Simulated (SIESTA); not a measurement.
Here is a SIESTA 5.4.2 calculation.

The input In2Se3.fdf:

```
SystemName                      In2Se3
SystemLabel                     In2Se3
NumberOfSpecies                 2
NumberOfAtoms                   5
%block ChemicalSpeciesLabel
  1  49 In
  2  34 Se
%endblock ChemicalSpeciesLabel

LatticeConstant                 1.0 Ang
%block LatticeVectors
     3.9754087609     0.0000000000     0.0000000000
     1.9860987340     3.4440312671     0.0000000000
     0.0164400351     0.0283337680     9.8640783640
%endblock LatticeVectors
AtomicCoordinatesFormat         Fractional
%block AtomicCoordinatesAndAtomicSpecies
     0.6668480600     0.6658312300     0.1896293000  1  In
     0.3331519400     0.3341687700     0.8103707000  1  In
     0.6665612000     0.6688156900     0.6763452800  2  Se
     0.3334388000     0.3311843100     0.3236547200  2  Se
     0.0000000000     0.0000000000     0.0000000000  2  Se
%endblock AtomicCoordinatesAndAtomicSpecies

%block kgrid.MonkhorstPack
    8   0   0  0.0
    0   8   0  0.0
    0   0   3  0.0
%endblock kgrid.MonkhorstPack
XC.Functional                   GGA
XC.Authors                      PBE
PAO.BasisSize                   DZP
PAO.EnergyShift                 0.003 Ry
Mesh.Cutoff                     500 Ry
OccupationFunction              FD
ElectronicTemperature           0.05 eV
MaxSCFIterations                120
SCF.MustConverge                false
SCF.Mixer.Method                Pulay
SCF.Mixer.Weight                0.25
SCF.Mixer.History               8
SCF.DM.Tolerance                5.0e-05
SCF.H.Tolerance                 1.0e-03 eV
WriteForces                     true
Charge.Mulliken                 end
Charge.Hirshfeld                end
Charge.Voronoi                  end
SaveRho                         true
SaveElectrostaticPotential      true
%block PAO.Basis
  In 4
  n=5 0 2
    6.996 0.000
  n=5 1 2
    9.500 0.000
  n=4 2 2
    4.106 0.000
  n=5 2 1
    9.500
  Se 4
  n=4 0 2
    5.139 0.000
  n=4 1 2
    6.735 0.000
  n=3 2 2
    2.657 0.000
  n=4 2 1
    6.735
%endblock PAO.Basis
```

Potentials or basis: PseudoDojo 0.4 standard (PBE files), DZP (energy shift 0.003 Ry; two zetas on semicore shells).

Launch:

```sh
$ siesta < In2Se3.fdf > In2Se3.out 2>&1
```

Task: Estimate the Hirshfeld charges.

Result: In +0.23; Se -0.14, -0.20 e.

Task: Estimate the largest force.

Result: 0.444 eV/Å.

Task: Estimate the band gap on the k mesh.

Result: 0.26 eV, indirect (least direct gap 0.67 eV).

Task: Predict the Voronoi charges.

Result: In +0.29; Se -0.17, -0.25 e.

Forces on the atoms (eV/Å):
```
In  -0.004 -0.005 -0.170
In   0.004  0.005  0.170
Se  -0.002 -0.002 -0.444
Se   0.002  0.002  0.444
Se   0.000  0.000  0.000
```

Caveat: spin-orbit coupling is left out, which moves the levels of the heavy elements; an odd mesh through Γ misses points on the zone boundary, where band edges often lie; the basis of atomic orbitals isn't converged, which shifts pressures, moduli and gaps.

Time and hardware: the PBE single point behind this (5 atoms in its input) took 1.7 min of wall time on one thread of Arm Neoverse V1. The host was shared, so the time is rough.
